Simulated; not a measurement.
GdRh: the change of energy less free atoms and pressure with volume scale

Results calculated with an electronic-structure code, not measured. Periodic Kohn-Sham DFT of a crystal at fixed atoms, scaled to volume_scale times the given cell; pressure positive in compression, energy less spherical unpolarised free atoms, largest_vzz the field gradient of largest size among the nuclei.

The cell before it is scaled or strained (space group Pm-3m, No. 221):
```
cell vectors (Å)
   3.4350     0.0000     0.0000
   0.0000     3.4350     0.0000
   0.0000     0.0000     3.4350
atoms (fractions of the cell vectors)
Gd  0.00000  0.00000  0.00000
Rh  0.50000  0.50000  0.50000
```

Settings of every row: method all-electron LAPW; functional PBE; relativity scalar; k mesh 10x10x10; filling fermi-dirac; smearing width 0.05 eV; basis error target 1 meV/atom; nucleus gaussian.

Atom:
| element | start moment (bohr magneton) |
| --- | --- |
| Gd | 7 |
| Rh | 0 |

Limits: no spin-orbit coupling on heavy atoms; open f shell, the state may not be the lowest; with one magnetic atom in the cell only parallel moments are possible.

| row | volume scale | V (Å³/atom) | energy less free atoms (eV/atom) | pressure (GPa) | cell moment (bohr magneton) |
| --- | --- | --- | --- | --- | --- |
| 1 | 0.9405 | 19.059 | -11.3993 | 10.64 | 7.001 |
| 2 | 0.98 | 19.86 | -11.438 | 5.065 | 7.003 |
| 3 | 1 | 20.265 | ? | ? | ? |
| 4 | 1.02 | 20.67 | -11.4517 | 0.491 | 7.001 |
| 5 | 1.06 | 21.481 | -11.4444 | -3.223 | 6.997 |

Question: what energy less free atoms and pressure should row 3 give?

Worked fit of energy less free atoms. Take u = (V_r/V)^(2/3) − 1 with V_r = 20.265 Å³ an atom, which is twice the finite (Eulerian) strain; such expansions in the strain, on which the Birch-Murnaghan equation of state is built, carry the rest volume and the bulk modulus. The shown rows have u = 0.04175, 0.01355, -0.01311, -0.0381. Least squares give energy less free atoms = −11.44774 + 0.5077 × u + 15.628 × u² eV/atom; a straight line predicts inner rows, each left out in turn, worse (root mean square 0.016 against 2e-05 eV/atom). All shown rows lie on it to the printed digit. The withheld row has u = 0, so the fit gives −11.44774 + 0.5077 × (0) + 15.628 × (0)² = -11.4477 eV/atom.

The calculation gave -11.4477 eV/atom. The fit meets it to the printed digit.

Worked fit of pressure. Take u = (V_r/V)^(2/3) − 1 with V_r = 20.265 Å³ an atom, which is twice the finite (Eulerian) strain; such expansions in the strain, on which the Birch-Murnaghan equation of state is built, carry the rest volume and the bulk modulus. The shown rows have u = 0.04175, 0.01355, -0.01311, -0.0381. Least squares give pressure = 2.658 + 171.872 × u + 461.44 × u² GPa; a straight line predicts inner rows, each left out in turn, worse (root mean square 0.47 against 0.015 GPa). The rows lie off it by 0.002, -0.007, 0.007, -0.003 (root mean square 0.0053 GPa). The withheld row has u = 0, so the fit gives 2.658 + 171.872 × (0) + 461.44 × (0)² = 2.658 GPa.

The calculation gave 2.658 GPa. The fit meets it to the printed digit.

The other values of row 3: cell moment 7.002 bohr magneton.

Timing: 5 timed runs behind this (inputs of 2 atoms) took 69 s to 1.9 min of wall time each (median 73 s), on one thread of Arm Neoverse V1. Launch command: `dft run input.yaml --threads 1 --pin off --max-ram 3072MiB --backend cpu --events-out ev --progress --plain --runs-dir out`. The hosts were shared, and the program was a development build.
